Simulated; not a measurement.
# ZrO2: what each run costs

Cell: 12 atoms, space group Pnma, a = 7.666 Å, b = 3.448 Å, c = 5.426 Å, α = 90.00°, β = 90.00°, γ = 90.00°.

All runs are DFT with the program on 1 thread of Intel Xeon Platinum 8488C (Sapphire Rapids) (x86_64; 48 cores open to the job, memory cap 2.5 GiB, no GPU), a shared host.

(1) Rank the runs by wall time, shortest first.
A. single point, PBE, 420 eV, 3×6×4 k-points, smearing 0.02 eV
B. single point, PBE with spin–orbit coupling, 420 eV, 3×6×4 k-points, smearing 0.02 eV
C. single point, r2SCAN, 500 eV, 3×6×4 k-points, smearing 0.02 eV

Results:

(1) A (15 s, 0.53 GiB), C (32 s, 0.78 GiB), B (1.9 min, 1.1 GiB).
